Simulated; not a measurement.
## CaS (Oldhamite): the effect of target pressure

The system is CaS (Oldhamite).

```
Ca S
1.0
     0.00000    2.84300    2.84300
     2.84300    0.00000    2.84300
     2.84300    2.84300    0.00000
Ca S
1 1
Direct
  0.00000 0.00000 0.00000
  0.50000 0.50000 0.50000
```

Alike in all runs:

- Program: an electronic-structure code
- Task: relaxation of cell and atoms
- Functional: PBEsol
- Potentials or basis: all-electron LAPW, scalar-relativistic
- Basis error allowed: 0.001 eV/atom
- k mesh: 8 × 8 × 8
- Occupations: fermi-dirac, width 0.05 eV
- Spin: no spin polarisation

Each run relaxes the cell or the atoms first.

Task: One run gave: relaxed volume 19.71 Å³/atom; gap on the mesh 1.78 eV. Which target pressure did it use?
A. 20 GPa
B. 30 GPa
C. 5 GPa
D. 0 GPa
E. 10 GPa

Result: E.

```csv
target pressure,relaxed volume (Å³/atom),gap on the mesh (eV)
0 GPa,22.36,2.16
5 GPa,20.84,1.96
10 GPa,19.71,1.78
20 GPa,18.10,1.45
30 GPa,16.95,1.15
```

Caveats: the volume moved by over 15 % (some runs).

A k mesh can miss the band edges.

Cost: 5 timed runs behind this (PBEsol cell relaxation; inputs of 2 atoms) took 10 to 14 s of wall time each (median 13 s), on one thread of Intel Xeon Platinum 8375C (Ice Lake). The hosts were shared, and the program was a development build.
